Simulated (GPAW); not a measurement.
Crystal: TiAl3.

```xyz
4
Lattice="-1.9111 1.9111 4.2807 1.9111 -1.9111 4.2807 1.9111 1.9111 -4.2807" Properties=species:S:1:pos:R:3 pbc="T T T"
Ti    0.0000    0.0000    0.0000
Al    1.9111    0.0000    2.1403
Al    0.0000    1.9111    2.1403
Al    0.0000    0.0000    4.2807
```

The cell comes from a database or a generator and needn't be the stable form of this composition.

```yaml
Program: GPAW 26.7.0
Task: relaxation of cell and atoms
Functional: PBE
Potentials_or_basis: GPAW PAW data sets (gpaw-data 1.2.1)
Cutoff: 600 eV
Basis: pw
k_mesh: 5 × 5 × 5
Occupations: fermi-dirac, width 0.05 eV
Spin: no spin polarisation
```

At the start: pressure 2.2 GPa; volume 15.63 Å³/atom.

Task: How do energy, volume and symmetry change on relaxing?

Result: Over 3 steps the energy falls by 2.5 meV/atom and the volume is 15.94 Å³/atom (+1.9 %); space group I4/mmm (No. 139, to 0.05 Å).

Step by step:
| step | energy change (eV) | largest force (eV/Å) | pressure (GPa) | volume (Å³) |
| --- | --- | --- | --- | --- |
| 1 | 0.0000 | 0.0000 | 2.15 | 62.54 |
| 2 | -0.0021 | 0.0000 | 1.89 | 62.68 |
| 3 | -0.0102 | 0.0000 | 0.03 | 63.74 |

Final structure:
```yaml
crystal:
  lattice:
    - [-1.92452, 1.92452, 4.30248]
    - [1.92452, -1.92452, 4.30248]
    - [1.92452, 1.92452, -4.30248]
  atoms:
    - { symbol: Ti, position: [0.00000, 0.00000, 0.00000] }
    - { symbol: Al, position: [0.25000, 0.75000, 0.50000] }
    - { symbol: Al, position: [0.75000, 0.25000, 0.50000] }
    - { symbol: Al, position: [0.50000, 0.50000, 0.00000] }
```

Caveat: the k mesh is coarse (spacing up to 0.46 Å⁻¹), so the values aren't converged; the real-space grid changes only in steps as the cell moves.

The PBE cell relaxation behind this (4 atoms in its input) needed 65 s on one thread of Arm Neoverse V2. The host was shared, so the time is rough.
